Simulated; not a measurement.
# Te₂Pt: a line through an energy map, part 2 of 2

How does the energy of Te₂Pt (P-3m1, No. 164; 3 atoms in the cell) vary with volume per atom, at c/a of the conventional cell = 1.377?

DFT PBEsol, scalar-relativistic, plane waves, PAW.

### Step 5. Point (22.32 Å³, 1.377)

The COD entry's cell or inner coordinates are ideal or old and differ from later refinements, so a difference from it is no clean test against experiment.

The input, input.yaml:

```yaml
crystal:
  lattice:
    - [3.8295350051, 0.0, 0.0]
    - [-1.9147675025, 3.3164745991, 0.0]
    - [0.0, 0.0, 5.271737888]
  atoms:
    - { symbol: Te, position: [0.3333333333, 0.6666666667, 0.2620275194] }
    - { symbol: Te, position: [0.6666666667, 0.3333333333, 0.7379724806] }
    - { symbol: Pt, position: [0.0, 0.0, 0.0] }
basis:
  ecutwfc: 420
kpoints:
  mp_grid: { grid: [12, 12, 8] }
hamiltonian:
  xc: pbesol
  pseudopotentials: { kind: paw, paw: { folder: soft_1 } }
scf:
  occupations: { method: gaussian, width: 0.15 }
output:
  forces: true
  stress: true
  eigenvalues: true
```

The run is started by

```bash
> dft run input.yaml --threads 1 --pin off --max-ram 2048MiB --backend cpu --events-out ev --progress --plain --runs-dir out
```

Log (excerpt; [...] marks lines left out):

```text
[...]
SCF converged after 9 iterations
Free energy (F): -26189.502602 eV
[...]
E sigma→0 (E₀):  -26189.494969 eV
Entropy (-TS):   -0.015267 eV (-5.089 meV/atom)
Fermi energy:    15.587671 eV
[...]
--- Forces (eV/Å), atoms counted from 1 ---
  atom   1  Te     0.00000000     0.00000000     0.92675957
  atom   2  Te    -0.00000000    -0.00000000    -0.92675957
  atom   3  Pt     0.00000000    -0.00000000     0.00000000
[...]
--- Stress (GPa, compression-positive) ---
       16.333549      -0.000000      -0.000000
       -0.000000      16.333549       0.000000
       -0.000000       0.000000       7.829795
  P = ⅓ Tr σ = 13.4990 GPa (134.990 kbar)
--- Band table (eV; the first three rows and the last of 131) ---
[...]
```

Run time: 4.4 s. Hardware: 1 thread of AMD EPYC 9R45 (Zen 5), shared host; peak memory 0.52 GiB.

On the map this point reads 107 meV/atom.

### Step 6. The run at (23.29 Å³, 1.377)

input.yaml: that of step 5 with these lines changed.

```diff
@@ -2,5 +2,5 @@
   lattice:
-    - [3.8295350051, 0.0, 0.0]
-    - [-1.9147675025, 3.3164745991, 0.0]
-    - [0.0, 0.0, 5.271737888]
+    - [3.8842307023, 0.0, 0.0]
+    - [-1.9421153511, 3.3638424624, 0.0]
+    - [0.0, 0.0, 5.3470319848]
   atoms:
```

The run is started by

```bash
> dft run input.yaml --threads 1 --pin off --max-ram 2048MiB --backend cpu --events-out ev --progress --plain --runs-dir out
```

Log (excerpt; [...] marks lines left out):

```text
Warning: <dir> the record states the generating functional pbe (its physics header spells it `PBE`), which answers neither for hamiltonian.xc's functional nor for the pbesol family's — results may be inconsistent (PPs are generated against a specific XC)
[...]
Warning: RAYON_NUM_THREADS=1 ignored (pool sized by the plan → 1); use --threads N
[...]
[... 4 set-up lines as earlier in the session ...]
[...]
Crystal: 3 atoms, lattice volume = 69.864 Å³
Basis set: ecut = 420 eV, 1397 PW (Γ), exchange–correlation on 54×54×72 points (8 copies of the dense FFT grid, shifted against one another)
Bands: 30, of which v1, the nominal top of the filled ones, is band 25 counted from 1 (24 counted from 0)
[... 1 set-up line as earlier in the session ...]
Space group: P-3m1 (ITA 164), of the structure as read, at distance tolerance 4.1e-5 Å
k-points: 131 of 1152
[...]
SCF iter   1: F=—  HF=-26190.714404 eV  |F-HF|=—  |Δ(HF+E_count)|=         —  Δρ=7.97e-2  dr2=5.78e0  ethr=3.10e-3  ⟨swp⟩=7.3  Hψ=18112  notcnv=0
[...]
SCF iter   8: F=-26189.685565 eV  HF=-26189.685565 eV  |F-HF|=1.71e-8  |Δ(HF+E_count)|=   2.47e-9  Δρ=6.66e-6  dr2=5.03e-8  ethr=2.00e-10  ⟨swp⟩=9.4  Hψ=19511  notcnv=0
[...]
SCF converged after 8 iterations
Free energy (F): -26189.685565 eV
[...]
E sigma→0 (E₀):  -26189.677679 eV
Entropy (-TS):   -0.015772 eV (-5.257 meV/atom)
Fermi energy:    14.646687 eV
[...]
--- Forces (eV/Å), atoms counted from 1 ---
  atom   1  Te    -0.00000000    -0.00000000     0.36870954
  atom   2  Te     0.00000000     0.00000000    -0.36870954
  atom   3  Pt     0.00000000    -0.00000000     0.00000000
[...]
--- Stress (GPa, compression-positive) ---
        9.093512      -0.000000      -0.000000
       -0.000000       9.093512      -0.000000
       -0.000000      -0.000000       2.527388
  P = ⅓ Tr σ = 6.9048 GPa (69.048 kbar)
--- Band table (eV; the first three rows and the last of 131) ---
[...]
```

Run time: 4.6 s. Hardware: 1 thread of AMD EPYC 9R45 (Zen 5), shared host; peak memory 0.53 GiB.

On the map this point reads 46 meV/atom.

### Step 7. The run at (24.26 Å³, 1.377)

input.yaml: that of step 6 with these lines changed.

```diff
@@ -2,5 +2,5 @@
   lattice:
-    - [3.8842307023, 0.0, 0.0]
-    - [-1.9421153511, 3.3638424624, 0.0]
-    - [0.0, 0.0, 5.3470319848]
+    - [3.9374738747, 0.0, 0.0]
+    - [-1.9687369373, 3.4099524023, 0.0]
+    - [0.0, 0.0, 5.4203265359]
   atoms:
```

The run is started by

```bash
> dft run input.yaml --threads 1 --pin off --max-ram 2048MiB --backend cpu --events-out ev --progress --plain --runs-dir out
```

Log (excerpt; [...] marks lines left out):

```text
[...]
SCF converged after 8 iterations
Free energy (F): -26189.761805 eV
[...]
E sigma→0 (E₀):  -26189.753717 eV
Entropy (-TS):   -0.016176 eV (-5.392 meV/atom)
Fermi energy:    13.779807 eV
[...]
--- Forces (eV/Å), atoms counted from 1 ---
  atom   1  Te     0.00000000     0.00000000    -0.09523550
  atom   2  Te     0.00000000    -0.00000000     0.09523550
  atom   3  Pt     0.00000000    -0.00000000     0.00000000
[...]
--- Stress (GPa, compression-positive) ---
        3.348187       0.000000       0.000000
        0.000000       3.348187       0.000000
        0.000000       0.000000      -1.635902
  P = ⅓ Tr σ = 1.6868 GPa (16.868 kbar)
--- Band table (eV; the first three rows and the last of 131) ---
[...]
```

Wall time 4.5 s (1 thread of AMD EPYC 9R45 (Zen 5), shared host); peak memory 0.54 GiB.

On the map this point reads 20 meV/atom.

### Step 8. Point (25.23 Å³, 1.377)

input.yaml: that of step 7 with these lines changed.

```diff
@@ -2,5 +2,5 @@
   lattice:
-    - [3.9374738747, 0.0, 0.0]
-    - [-1.9687369373, 3.4099524023, 0.0]
-    - [0.0, 0.0, 5.4203265359]
+    - [3.9892779654, 0.0, 0.0]
+    - [-1.9946389827, 3.4548160608, 0.0]
+    - [0.0, 0.0, 5.4916400472]
   atoms:
```

The run is started by

```bash
> dft run input.yaml --threads 1 --pin off --max-ram 2048MiB --backend cpu --events-out ev --progress --plain --runs-dir out
```

Log (excerpt; [...] marks lines left out):

```text
[...]
SCF converged after 8 iterations
Free energy (F): -26189.753548 eV
[...]
E sigma→0 (E₀):  -26189.745328 eV
Entropy (-TS):   -0.016440 eV (-5.480 meV/atom)
Fermi energy:    12.980284 eV
[...]
--- Forces (eV/Å), atoms counted from 1 ---
  atom   1  Te    -0.00000000     0.00000000    -0.47977617
  atom   2  Te    -0.00000000     0.00000000     0.47977617
  atom   3  Pt     0.00000000    -0.00000000     0.00000000
[...]
--- Stress (GPa, compression-positive) ---
       -1.203785       0.000000       0.000000
        0.000000      -1.203785       0.000000
       -0.000000       0.000000      -4.897379
  P = ⅓ Tr σ = -2.4350 GPa (-24.350 kbar)
--- Band table (eV; the first three rows and the last of 131) ---
[...]
```

Wall time 4.9 s (1 thread of AMD EPYC 9R45 (Zen 5), shared host); peak memory 0.52 GiB.

Energy on the map's scale: 23 meV/atom.

### Step 9. The run at (26.20 Å³, 1.377)

input.yaml: that of step 8 with these lines changed.

```diff
@@ -2,5 +2,5 @@
   lattice:
-    - [3.9892779654, 0.0, 0.0]
-    - [-1.9946389827, 3.4548160608, 0.0]
-    - [0.0, 0.0, 5.4916400472]
+    - [4.0398141222, 0.0, 0.0]
+    - [-2.0199070611, 3.4985816564, 0.0]
+    - [0.0, 0.0, 5.5612081206]
   atoms:
```

The run is started by

```bash
> dft run input.yaml --threads 1 --pin off --max-ram 2048MiB --backend cpu --events-out ev --progress --plain --runs-dir out
```

Log (excerpt; [...] marks lines left out):

```text
Warning: <dir> the record states the generating functional pbe (its physics header spells it `PBE`), which answers neither for hamiltonian.xc's functional nor for the pbesol family's — results may be inconsistent (PPs are generated against a specific XC)
[...]
Warning: RAYON_NUM_THREADS=1 ignored (pool sized by the plan → 1); use --threads N
[...]
[... 4 set-up lines as earlier in the session ...]
[...]
Crystal: 3 atoms, lattice volume = 78.600 Å³
Basis set: ecut = 420 eV, 1519 PW (Γ), exchange–correlation on 60×60×80 points (8 copies of the dense FFT grid, shifted against one another)
Bands: 30, of which v1, the nominal top of the filled ones, is band 25 counted from 1 (24 counted from 0)
[... 1 set-up line as earlier in the session ...]
Space group: P-3m1 (ITA 164), of the structure as read, at distance tolerance 4.3e-5 Å
k-points: 131 of 1152
[...]
SCF iter   1: F=—  HF=-26190.776971 eV  |F-HF|=—  |Δ(HF+E_count)|=         —  Δρ=7.86e-2  dr2=6.69e0  ethr=3.10e-3  ⟨swp⟩=7.2  Hψ=17882  notcnv=0
[...]
SCF iter   8: F=-26189.678506 eV  HF=-26189.678506 eV  |F-HF|=1.60e-8  |Δ(HF+E_count)|=   1.84e-8  Δρ=7.54e-6  dr2=8.12e-8  ethr=2.00e-10  ⟨swp⟩=9.9  Hψ=19822  notcnv=0
[...]
SCF converged after 8 iterations
Free energy (F): -26189.678506 eV
[...]
E sigma→0 (E₀):  -26189.670195 eV
Entropy (-TS):   -0.016623 eV (-5.541 meV/atom)
Fermi energy:    12.239808 eV
[...]
--- Forces (eV/Å), atoms counted from 1 ---
  atom   1  Te    -0.00000000     0.00000000    -0.79850313
  atom   2  Te     0.00000000     0.00000000     0.79850313
  atom   3  Pt    -0.00000000    -0.00000000     0.00000000
[...]
--- Stress (GPa, compression-positive) ---
       -4.810881      -0.000000      -0.000000
       -0.000000      -4.810881       0.000000
       -0.000000       0.000000      -7.451824
  P = ⅓ Tr σ = -5.6912 GPa (-56.912 kbar)
--- Band table (eV; the first three rows and the last of 131) ---
[...]
```

It took 4.9 s on 1 thread of AMD EPYC 9R45 (Zen 5), shared host; peak memory 0.56 GiB.

Energy on the map's scale: 48 meV/atom.

### Step 10. Results

The summary covers parts 1 to 2.

| volume per atom (Å³) | step | energy (meV/atom) | slope (meV/atom per Å³) | pressure (GPa) | largest force on an atom (eV/Å) |
| --- | --- | --- | --- | --- | --- |
| 21.35 | 3 | 213 | −136 | 21.8 | 1.60 |
| 22.32 | 5 | 107 | −84 | 13.5 | 0.93 |
| 23.29 | 6 | 46 | −43 | 6.9 | 0.37 |
| 24.26 | 7 | 20 | −11 | 1.7 | 0.10 |
| 25.23 | 8 | 23 | 15 | −2.4 | 0.48 |
| 26.20 | 9 | 48 | 36 | −5.7 | 0.80 |
| 27.17 | – | 91 | 51 | −8.2 | 1.06 |

Energies count from the relaxed crystal. Rows without a step come from runs not printed here or follow by symmetry. Slopes come from the forces (and the stress, where the cell changes), not from differences of energies.

```csv
run,outcome
"step 4, run with ecutwfc 700 eV, occupations.method cold, occupations.width 0.2 (against step 3)",-2.7 meV/atom
```

What this shows: Along the line the energy is lowest at 24.26 Å³, 20 meV/atom from the zero. A fit to energies and slopes at the lowest point and its two neighbours puts the minimum at 24.627 Å³, with a curvature of about 27 meV/atom per (Å³)². V·d²E/dV² there is about 110 GPa, a bulk modulus under this line's constraint. The highest point computed, at 21.35 Å³, lies 192 meV/atom above the lowest. This is one cut through a surface in two coordinates; the map's lowest point lies off it. With the other coordinates free, the energies away from the reference would be the same or lower. The runs treat Pt, Te without spin-orbit coupling.
